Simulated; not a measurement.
Input and command of a calculation (plane waves; scalar-relativistic PAW potentials unless the input names others):

```yaml
crystal:
  lattice:
    - [5.7314720029, 0.0, 0.0]
    - [-2.8657360015, 4.9636003556, 0.0]
    - [0.0, 0.0, 31.612111803]
  atoms:
    - { symbol: Cl, position: [0.6666666667, 0.6678678414, 0.4542167336] }
    - { symbol: Cl, position: [0.3321321586, 0.9987988252, 0.4542167336] }
    - { symbol: Cl, position: [0.0012011748, 0.3333333333, 0.4542167336] }
    - { symbol: Ti, position: [0.3333333333, 0.6666666667, 0.5], spin: 0.83 }
    - { symbol: Ti, position: [0.0, 0.0, 0.5], spin: 0.83 }
    - { symbol: Cl, position: [0.6666666667, 0.9987988252, 0.5457832664] }
    - { symbol: Cl, position: [0.0012011748, 0.6678678414, 0.5457832664] }
    - { symbol: Cl, position: [0.3321321586, 0.3333333333, 0.5457832664] }
  periodic: [true, true, false]
basis:
  ecutwfc: 420
kpoints:
  mp_grid: { grid: [6, 6, 1] }
hamiltonian:
  xc: pbesol
  dispersion: d3bj
scf:
  occupations: { method: gaussian, width: 0.1 }
output:
  forces: true
  eigenvalues: true
  stress: true
magnetization:
  spin_polarized: true
accuracy: high
```

```bash
dft run input.yaml --threads 4 --pin off --max-ram 10240MiB --backend cpu --events-out ev --progress --plain --runs-dir out
```

Abridged log:
```
Basis set: ecut = 420 eV, 17697 PW (Γ), exchange–correlation on 90×90×480 points (8 copies of the dense FFT grid, shifted against one another)
Bands: 42, of which v1, the nominal top of the filled ones, is band 33 counted from 1 (32 counted from 0)
Symmetry: 12 space group operations
k-points: 7 of 36
SCF iter   1: F=—  HF=-11328.013310 eV  |F-HF|=—  |Δ(HF+E_count)|=         —  Δρ=8.88e-3 (↑8.62e-3 ↓8.88e-3) dr2=3.22e0  dr2_m=4.09e-2  M=1.959 μB ∫|m|=2.002 μB  β_m=0.30  ethr=3.10e-3  ⟨swp⟩=12.9  Hψ=3561  notcnv=0
Mixer restart at iter 1: flushing history
spin=Collinear: LDOS preconditioning applied to the charge; magnetization (m = ρ↑ − ρ↓) channel mixes plain (no charge-response kernel on spin).
SCF iter   2: F=—  HF=-11327.111271 eV  |F-HF|=—  |Δ(HF+E_count)|=   9.02e-1  Δρ=6.16e-3 (↑5.37e-3 ↓6.16e-3) dr2=1.34e0  dr2_m=2.45e-2  M=1.994 μB ∫|m|=2.057 μB  β_m=0.45  ethr=3.10e-3  ⟨swp⟩=2.3  Hψ=998  notcnv=0  defer=37
SCF iter   3: F=—  HF=-11326.666605 eV  |F-HF|=—  |Δ(HF+E_count)|=   4.45e-1  Δρ=2.82e-3 (↑2.01e-3 ↓2.82e-3) dr2=2.73e-1  dr2_m=5.36e-3  M=2.000 μB ∫|m|=2.102 μB  β_m=0.71  ethr=2.03e-3  ⟨swp⟩=2.8  Hψ=1085  notcnv=0  defer=37
SCF iter   4: F=—  HF=-11326.621410 eV  |F-HF|=—  |Δ(HF+E_count)|=   4.52e-2  Δρ=6.75e-4 (↑4.98e-4 ↓6.75e-4) dr2=1.18e-2  dr2_m=6.40e-4  M=2.000 μB ∫|m|=2.137 μB  β_m=0.70  ethr=4.14e-4  ⟨swp⟩=3.3  Hψ=1361  notcnv=0  defer=37
SCF iter   5: F=—  HF=-11326.622317 eV  |F-HF|=—  |Δ(HF+E_count)|=   9.07e-4  Δρ=2.70e-4 (↑2.70e-4 ↓1.31e-4) dr2=1.28e-3  dr2_m=1.26e-4  M=2.000 μB ∫|m|=2.141 μB  β_m=0.68  ethr=1.78e-5  ⟨swp⟩=2.7  Hψ=1182  notcnv=0  defer=37
SCF iter   6: F=—  HF=-11326.622560 eV  |F-HF|=—  |Δ(HF+E_count)|=   2.43e-4  Δρ=1.10e-4 (↑1.10e-4 ↓3.70e-5) dr2=1.48e-4  dr2_m=1.99e-5  M=2.000 μB ∫|m|=2.142 μB  β_m=0.75  ethr=1.94e-6  ⟨swp⟩=2.8  Hψ=1086  notcnv=0  defer=37
SCF iter   7: F=—  HF=-11326.622538 eV  |F-HF|=—  |Δ(HF+E_count)|=   2.25e-5  Δρ=2.85e-5 (↑2.24e-5 ↓2.85e-5) dr2=2.15e-5  dr2_m=9.78e-7  M=2.000 μB ∫|m|=2.142 μB  β_m=0.71  ethr=2.24e-7  ⟨swp⟩=2.9  Hψ=1287  notcnv=0  defer=37
SCF iter   8: F=—  HF=-11326.622534 eV  |F-HF|=—  |Δ(HF+E_count)|=   3.40e-6  Δρ=7.93e-6 (↑7.93e-6 ↓6.40e-6) dr2=1.08e-6  dr2_m=2.50e-7  M=2.000 μB ∫|m|=2.142 μB  β_m=0.85  ethr=3.26e-8  ⟨swp⟩=2.5  Hψ=1078  notcnv=0  defer=37
SCF iter   9: F=—  HF=-11326.622535 eV  |F-HF|=—  |Δ(HF+E_count)|=   8.09e-7  Δρ=1.44e-6 (↑1.44e-6 ↓9.56e-7) dr2=2.98e-8  dr2_m=6.27e-9  M=2.000 μB ∫|m|=2.142 μB  β_m=0.87  ethr=1.63e-9  ⟨swp⟩=3.4  Hψ=1295  notcnv=0  defer=37
SCF iter  10: F=-11326.622535 eV  HF=-11326.622535 eV  |F-HF|=4.23e-9  |Δ(HF+E_count)|=   2.57e-8  Δρ=3.67e-7 (↑3.67e-7 ↓1.21e-7) dr2=6.37e-10  dr2_m=3.87e-10  M=2.000 μB ∫|m|=2.142 μB  β_m=0.90  ethr=4.52e-11  ⟨swp⟩=12.8  Hψ=3144  notcnv=0
SCF iter  11: F=—  HF=-11326.622535 eV  |F-HF|=—  |Δ(HF+E_count)|=   3.58e-9  Δρ=1.17e-7 (↑1.17e-7 ↓4.33e-8) dr2=1.01e-10  dr2_m=2.50e-11  M=2.000 μB ∫|m|=2.142 μB  β_m=0.83  ethr=1.00e-12  ⟨swp⟩=5.9  Hψ=2525  notcnv=0
SCF iter  12: F=-11326.622535 eV  HF=-11326.622535 eV  |F-HF|=2.91e-10  |Δ(HF+E_count)|=  7.49e-10  Δρ=1.93e-8 (↑1.93e-8 ↓9.35e-9) dr2=3.47e-12  dr2_m=6.95e-13  M=2.000 μB ∫|m|=2.142 μB  ethr=1.00e-12  ⟨swp⟩=4.2  Hψ=1849  notcnv=0
SCF 1 converged in 12 iterations: F = -11326.622535 eV  dr2 = 3.47e-12
SCF converged after 12 iterations
Magnetization: 2.0000 μB (34.0000 up, 32.0000 down)
Absolute magnetization: 2.1397 μB (∫|ρ↑−ρ↓|, with the PAW one-centre terms)
Spin contamination: 0.0126 ħ² per cell (⟨S²⟩ above its minimum at these occupations)
Per-site moments (μB) at R_I (Å): [(0.00502398, 0.98755318), (0.00502398, 0.98755318), (0.00502398, 0.98755318), (0.72424628, 0.98755318), (0.72424628, 0.98755318), (0.00502398, 0.98755318), (0.00502398, 0.98755318), (0.00502398, 0.98755318)]
Free energy (F): -11326.622535 eV
Harris-Foulkes:  -11326.622535 eV  (|F-HF|=2.91e-10)
Internal energy: -11326.592712 eV  (E = F + TS)
E sigma→0 (E₀):  -11326.607624 eV
Entropy (-TS):   -0.029823 eV (-3.728 meV/atom)
Fermi energy:    -5.184382 eV
  E_disp       = -1.168801  (pairwise vdW)
--- Forces (eV/Å), atoms counted from 1 ---
  atom   1  Cl    -0.05556181     0.09623588     0.23335153
  atom   2  Cl    -0.05556181    -0.09623588     0.23335153
  atom   3  Cl     0.11112362     0.00000000     0.23335153
  atom   4  Ti     0.00000000     0.00000000     0.00000000
  atom   5  Ti     0.00000000     0.00000000     0.00000000
  atom   6  Cl     0.05556181    -0.09623588    -0.23335153
  atom   7  Cl     0.05556181     0.09623588    -0.23335153
  atom   8  Cl    -0.11112362     0.00000000    -0.23335153
--- 2D stress c σ (N/m, compression-positive) ---
        0.449250       0.000000       0.000000
        0.000000       0.449250       0.000000
        0.000000       0.000000       0.000000
  P = ½ c Tr σ = 0.4492 N/m
```

Apart from outputs, empty bands and the relaxation, which only the reference makes, the input differs from a reference run on usual settings in hamiltonian.xc: "pbe" → "pbesol"; accuracy: not typed → "high". The reference, at the same geometry, ended its own course with largest force 0.000 eV/Å, no gap on the mesh. This run converged in 12 SCF iterations with a total energy on another zero, largest force 0.258 eV/Å, no gap on the mesh.

Time: 16 s on 4 threads of Intel(R) Xeon(R) Platinum 8124M CPU @ 3.00GHz (Skylake/Cascade Lake) (shared host), peak memory 2 GiB.